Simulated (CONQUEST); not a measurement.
# GaAs (F-43m) in CONQUEST: notebook

The runs below take GaAs through single point, with PBE.

All numbers are computed with CONQUEST 1.3; they aren't measurements. Logs are shortened: lines on timing, memory, paths and dates and some standing lists are left out, and cuts for length are marked.

**The experiment to reproduce.**

From “Evidence of valence band perturbations in GaAsN/GaAs(001): A combined variable-angle spectroscopic ellipsometry and modulated photoreflectance investigation”, 2008, arxiv:0805.2212, for a bulk crystal of GaAs at 300 K: band gap 1.412 ± 0.01 eV (direct).

How close the calculation comes is told below.

## Step 1: The structure

It takes space group F-43m (No. 216, cubic). The conventional cell has a = 5.654 Å, b = 5.654 Å, c = 5.654 Å, α = 90.00°, β = 90.00°, γ = 90.00°. As (site symmetry -43m) is surrounded by 4 Ga at 2.45 Å. Ga (site symmetry -43m) is surrounded by 4 As at 2.45 Å.

## Step 2: Single point, PBE

Conquest_input

```
IO.Title GaAs
IO.Coordinates coords.dat
IO.FractionalAtomicCoords T
IO.Iprint 2
IO.Iprint_init 1
General.NumberOfSpecies 2
General.PseudopotentialType hamann
AtomMove.TypeOfRun static
AtomMove.FullStress T
Grid.GridCutoff 120
DM.SolutionMethod diagon
Diag.MPMesh T
Diag.GammaCentred T
Diag.MPMeshX 7
Diag.MPMeshY 7
Diag.MPMeshZ 5
Diag.kT 0.00183747
minE.SCTolerance 1e-6
SC.MaxIters 100
IO.AtomChargeOutput T
%block ChemicalSpeciesLabel
1 74.920 As
2 69.720 Ga
%endblock
```

coords.dat

```
    7.5546896704     0.0000000000     0.0000000000
    0.0000000000     7.5546896704     0.0000000000
    0.0000000000     0.0000000000    10.6839445908
4
  0.0000000000   0.5000000000   0.2500000000 1 T T T
  0.5000000000   0.0000000000   0.7500000000 1 T T T
  0.0000000000   0.0000000000   0.0000000000 2 T T T
  0.5000000000   0.5000000000   0.5000000000 2 T T T
```

Potentials or basis: PseudoDojo NC PBE, DZP, grid cutoff 120 Ha.

The run is started by

```sh
$ Conquest
```

Log:

```text
Simulation cell dimensions:     7.5547 a0 x     7.5547 a0 x    10.6839 a0

      Atomic coordinates (a0)
         Atom         X         Y         Z  Species
            1    0.0000    3.7773    2.6710        1
            2    3.7773    0.0000    8.0130        1
            3    0.0000    0.0000    0.0000        2
            4    3.7773    3.7773    5.3420        2

         Monkhorst-Pack mesh:   7 x   7 x   5 gamma-centred
        This calculation includes non-local pseudopotentials,
         with a maximum core radius of      8.05697590

    Job title: GaAs
    Job to be run: static calculation

[... 5 lines left out ...]
      Using Fermi-Dirac smearing

    Integration grid size:     40 x   40 x   60

    Integration grid spacing:  0.189 a0 x 0.189 a0 x 0.178 a0

    Number of species:  2
    --------------------------------------------------------
    |   #  mass (au)  Charge (e)  SF Rad (a0)  NSF  Label  |
    --------------------------------------------------------
    |   1     74.920      15.000        7.177   18  As     |
    |   2     69.720      13.000        8.310   18  Ga     |
    --------------------------------------------------------
          SCF tolerance:                 0.00000100
          SCF iterations:               100

    The functional used will be GGA PBE96

           radial cut-off to be used is taken to be max PAO cut-off radius for this species:    6.962356

           greatest ang. mom. for making density from PAOs:  2

           radial cut-off to be used is taken to be max PAO cut-off radius for this species:    8.056976

           greatest ang. mom. for making density from PAOs:  2
    Minimum blocs/proc is     1500. Maximum blocs/proc is     1500
    set_atom_dens: In set_atomic_density, electrons :      56.000000000000
 matrix_size & matrix_size_padH =           72          72

    Screened ion int: energy:    -285.364362119738 Ha

    new_SC_potl: Starting.  Tolerance:  0.10000E-05

    PulayMixSC: Starting Pulay mixing, A_up =  0.500 A_dn =  0.500
    PulayMixSC: Spin non-polarised calculation.
          Harris-Foulkes Energy            :      -365.101757879003173 Ha
          GroundState Energy (E-(1/2)TS)   :      -365.101757955112930 Ha
          Free Energy (E-TS)               :      -365.101758031222744 Ha
          DFT Total Energy                 :      -365.071584597932031 Ha
          Total number of electrons        :        56.000000000000085
    PulayMixSC: Pulay iteration     1 residual:              0.17365E-02
          Harris-Foulkes Energy            :      -365.086284625596875 Ha
          GroundState Energy (E-(1/2)TS)   :      -365.086285515678014 Ha
          Free Energy (E-TS)               :      -365.086286405759154 Ha
          DFT Total Energy                 :      -365.085245132357556 Ha
          Total number of electrons        :        56.000020222283112
    PulayMixSC: Pulay iteration     2 residual:              0.63271E-03
          Harris-Foulkes Energy            :      -365.085552888308030 Ha
          GroundState Energy (E-(1/2)TS)   :      -365.085553647558413 Ha
          Free Energy (E-TS)               :      -365.085554406808853 Ha
          DFT Total Energy                 :      -365.085499411752096 Ha
          Total number of electrons        :        56.000032653014529
    PulayMixSC: Pulay iteration     3 residual:              0.21151E-03
          Harris-Foulkes Energy            :      -365.085517246363509 Ha
          GroundState Energy (E-(1/2)TS)   :      -365.085518036677513 Ha
          Free Energy (E-TS)               :      -365.085518826991574 Ha
          DFT Total Energy                 :      -365.085516197299398 Ha
          Total number of electrons        :        56.000040108680913
    PulayMixSC: Pulay iteration     4 residual:              0.37369E-04
          Harris-Foulkes Energy            :      -365.085517385702701 Ha
          GroundState Energy (E-(1/2)TS)   :      -365.085518158910077 Ha
          Free Energy (E-TS)               :      -365.085518932117395 Ha
          DFT Total Energy                 :      -365.085517355799311 Ha
          Total number of electrons        :        56.000039381885045
    PulayMixSC: Pulay iteration     5 residual:              0.49526E-05
          Harris-Foulkes Energy            :      -365.085517278154896 Ha
          GroundState Energy (E-(1/2)TS)   :      -365.085518048682275 Ha
          Free Energy (E-TS)               :      -365.085518819209597 Ha
          DFT Total Energy                 :      -365.085517277334759 Ha
          Total number of electrons        :        56.000039935966264
    PulayMixSC: Pulay iteration     6 residual:              0.39653E-06
    PulayMixSC: Reached SCF tolerance of  0.39653E-06 after      6 iterations
      | Number of electrons      =        56.000040
      |* band energy as 2Tr[K.H] =       -50.107197651879609 Ha
      |  screened ion-ion energy =      -285.364362119737677 Ha
      |  Ha correction           =         0.700410984276741 Ha
      |  XC correction           =       -30.314376152179548 Ha
      | GS Energy as E-(1/2)TS   =      -365.085518048682275 Ha
      | Free Energy as E-TS      =      -365.085518819209597 Ha
      |* Harris-Foulkes energy   =      -365.085517278154896 Ha
      |* DFT total energy        =      -365.085517277334759 Ha
      |  estimated accuracy      =        -0.000000000820137 Ha

    force: Forces on atoms (Ha/a0)
    force:  Atom   X              Y              Z
    force:     1  -0.0000000000   0.0000000000   0.0000000000
    force:     2   0.0000000000  -0.0000000000  -0.0000000000
    force:     3   0.0000000000   0.0000000000   0.0000000000
    force:     4   0.0000000000   0.0000000000   0.0000000000

    force: Maximum force :        0.00000000(Ha/a0) on atom         4 in z direction
    force: Force Residual:        0.00000000 Ha/a0
    force: Total stress:         -3.91438856     0.00000000     0.00000000 GPa
                             0.00000000    -3.91438856     0.00000000
                             0.00000000     0.00000000    -3.79205653
    force: Average pressure:      3.87361122 GPa

    force: Finished force
    get_E_and_F: Change in energy during last step of electronic optimisation:  0.10755E-06

    BIBLIOGRAPHY: Please consider citing the following references in the conquest.bib file

    CONQUEST:         Bowler2002pt, Miyazaki2004, Nakata2020
    Basis:            Bowler2019
    DM:               Bowler:2006xr
    Pseudopotentials: Hamann2013, Bowler2019
    XC functional:    Perdew1996
```

Wall time 69 s (1 thread of Intel Xeon Platinum 8375C at 2.90GHz (Ice Lake), shared host); peak memory 0.89 GiB.

Results:

- Free energy: -9934.4831 eV
- Pressure: 3.9 GPa
- Band gap on the k mesh: 0.55 eV
- Mulliken charges: As -0.57; Ga +0.57 e

Caveat: Mulliken charges move with the basis; the box holds several primitive cells, so bands are folded and the points are those of the box's own zone; the basis of atomic orbitals isn't converged, which shifts pressures, moduli and gaps; the run breaks the cell's symmetry a little.

## Step 3: Single point, PBE

Conquest_input is that of step 2.

coords.dat is that of step 2.

Potentials or basis: PseudoDojo NC PBE, DZ, grid cutoff 120 Ha.

The run is started by

```sh
$ Conquest
```

Wall time 41 s (1 thread of Intel Xeon Platinum 8375C at 2.90GHz (Ice Lake), shared host); peak memory 0.64 GiB.

The run converged. Its results:

```
Free energy            : -9933.5270 eV
Pressure               : 4.1 GPa
Band gap on the k mesh : 0.49 eV
Mulliken charges       : As -0.55; Ga +0.55 e
```

Levels at points of the mesh, in eV from the valence-band top:
```
           k point  band 25  band 26  band 27  band 28  band 29  band 30  band 31  band 32
(0.00, 0.00, 0.00)    -2.82     0.00     0.00     0.00     0.49     1.88     2.20     4.02
```

Caveat: the atomic basis is small; Mulliken charges move with the basis; the box holds several primitive cells, so bands are folded and the points are those of the box's own zone; the basis of atomic orbitals isn't converged, which shifts pressures, moduli and gaps.

## Step 4: Single point, PBE

Conquest_input is that of step 3.

coords.dat is that of step 3.

Potentials or basis: PseudoDojo NC PBE, SZP, grid cutoff 120 Ha.

The run is started by

```sh
$ Conquest
```

Run time: 51 s. Hardware: 1 thread of Intel Xeon Platinum 8375C at 2.90GHz (Ice Lake), shared host; peak memory 0.69 GiB.

The run converged. Its results:

- Free energy: -9933.3295 eV
- Pressure: 6.8 GPa
- Band gap on the k mesh: 0.89 eV
- Mulliken charges: As -0.29; Ga +0.29 e

Levels at points of the mesh, in eV from the valence-band top:
```tsv
k point	band 26	band 27	band 28	band 29	band 30	band 31
(0.00, 0.00, 0.00)	0.00	0.00	0.00	0.89	1.61	1.76
```

Caveat: the atomic basis is small; Mulliken charges move with the basis; the box holds several primitive cells, so bands are folded and the points are those of the box's own zone; an odd mesh through Γ misses points on the zone boundary, where band edges often lie; the basis of atomic orbitals isn't converged, which shifts pressures, moduli and gaps; the run breaks the cell's symmetry a little.

## Step 5: Single point, PBE

Conquest_input is that of step 4.

coords.dat is that of step 4.

Potentials or basis: PseudoDojo NC PBE, SZ, grid cutoff 120 Ha.

The run is started by

```sh
$ Conquest
```

Run time: 22 s. Hardware: 1 thread of Intel Xeon Platinum 8375C at 2.90GHz (Ice Lake), shared host; peak memory 0.45 GiB.

The run converged. Its results:

* Free energy: -9932.2383 eV
* Pressure: 8.1 GPa
* Band gap on the k mesh: 0.82 eV
* Mulliken charges: As -0.28; Ga +0.28 e

Caveat: the atomic basis is small; Mulliken charges move with the basis; an odd mesh through Γ misses points on the zone boundary, where band edges often lie; the basis of atomic orbitals isn't converged, which shifts pressures, moduli and gaps; the run breaks the cell's symmetry a little.

## Step 6: For comparison

An earlier run on the cell as given: functional PBE; potentials or basis PseudoDojo NC PBE, DZP, grid cutoff 120 Ha; k mesh 7 × 7 × 5; occupations fermi-dirac, width 0.05 eV; no spin polarisation.

* Pressure: 3.9 GPa
* Band gap on the k mesh: 0.55 eV
* Mulliken charges: As -0.57; Ga +0.57 e

## Step 7: Summary

| potentials or basis | gap on the mesh (eV) | pressure (GPa) |
| --- | --- | --- |
| PseudoDojo NC PBE, DZP, grid cutoff 120 Ha | 0.55 | 3.9 |
| PseudoDojo NC PBE, DZ, grid cutoff 120 Ha | 0.49 | 4.1 |
| PseudoDojo NC PBE, SZP, grid cutoff 120 Ha | 0.89 | 6.8 |
| PseudoDojo NC PBE, SZ, grid cutoff 120 Ha | 0.82 | 8.1 |

Alike in all rows: task single point; level PBE; no spin polarisation; cell as given; k mesh 7 × 7 × 5; smearing fermi-dirac 0.05 eV.

Caveats: the basis of atomic orbitals isn't converged, which shifts pressures, moduli and gaps; the box holds several primitive cells, so bands are folded and the points are those of the box's own zone (some runs); the run breaks the cell's symmetry a little (some runs); the atomic basis is small (some runs); an odd mesh through Γ misses points on the zone boundary, where band edges often lie (some runs).

Total energies depend on the potentials used, so only differences within one code and one set of settings carry meaning.

## Step 8: How close it comes

Step 2. Against the measured gap of GaAs, 1.412 eV (direct; 300 K; “Evidence of valence band perturbations in GaAsN/GaAs(001): A combined variable-angle spectroscopic ellipsometry and modulated photoreflectance investigation”, 2008, arxiv:0805.2212), the calculated 0.55 eV is off by -0.86 eV. 3 values of this kind are on record (1.412 to 1.51 eV); this one was drawn at random among those near their median, those with a stated uncertainty first. Spin-orbit coupling on As, Ga is left out. The value is that of PBE in an atomic basis (PseudoDojo NC PBE, DZP, grid cutoff 120 Ha), whose error adds to the functional's,, without temperature or zero-point motion. Semilocal functionals fall short of measured gaps as a rule.

Step 4. The gap isn't set beside the deposited one, since this odd mesh misses points on the zone boundary.
